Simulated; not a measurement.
Wanted: the native input for a run.

| Item | Value |
| --- | --- |
| Task | relaxation of cell and atoms |
| Functional | PBEsol0 |
| Potentials or basis | built-in PAW |
| Cutoff | 420 eV (not typed: the program's choice for these potentials) |
| k mesh | 5 × 5 × 3 |
| Occupations | fermi-dirac, width 0.05 eV |
| Spin | no spin polarisation |

Crystal: NbW.

```
CELL_PARAMETERS angstrom
1.61743 -2.27363 0.00000
1.61743 2.27363 0.00000
0.00000 0.00000 4.59849
ATOMIC_POSITIONS crystal
W 0.50000 0.50000 0.50000
Nb 0.00000 0.00000 0.00000
```

The cell comes from a database or a generator and needn't be the stable form of this composition.

The input as run:

input

```
crystal:
  lattice:
    - [1.61742925, -2.2736268592, 0.0]
    - [1.61742925, 2.2736268592, 0.0]
    - [0.0, 0.0, 4.5984946638]
  atoms:
    - { symbol: W, position: [0.5, 0.5, 0.5] }
    - { symbol: Nb, position: [0.0, 0.0, 0.0] }
hamiltonian:
  xc: { exchange: pbesol, correlation: pbesol, exx: { coeff: 0.25 } }
  pseudopotentials: { kind: paw }
kpoints:
  mp_grid: { grid: [5, 5, 3] }
scf:
  occupations: { method: fermi_dirac, width: 0.05 }
output:
  forces: true
  stress: true
  eigenvalues: true
relax:
  f_tol: 0.01
  max_steps: 40
  cell: { stress_tol: 0.05 }
```

Results of the run:

```yaml
Relaxed_volume: 16.20 Å³/atom
Relaxed_cell: a = 2.741 Å, b = 2.741 Å, c = 4.557 Å, α = 90.00°, β = 90.00°, γ = 108.89°
Space_group_after_relaxing_to_0.05_Å: Cmmm (No. 65)
Energy_gained_by_relaxing: 25.1 meV/atom
Ionic_steps: 6
Pressure_after_relaxing: 0.0 GPa
Band_gap_on_the_k_mesh: none (metal or under the smearing width)
```

Caveat: the k mesh is coarse (spacing up to 0.48 Å⁻¹), so the values aren't converged, least of all with exact exchange; the plane-wave basis is chosen anew once the cell has moved, so the energies of steps on either side of that aren't comparable; the PAW data sets come from PBE, with cores solved anew for the run's functional, which leaves a small shift of forces and pressure.

Wall time 3.2 min on 1 × NVIDIA H100 80GB HBM3 with 2 threads of AMD EPYC 7R13 Processor (Zen 3) (shared host), peak memory 1.6 GiB.
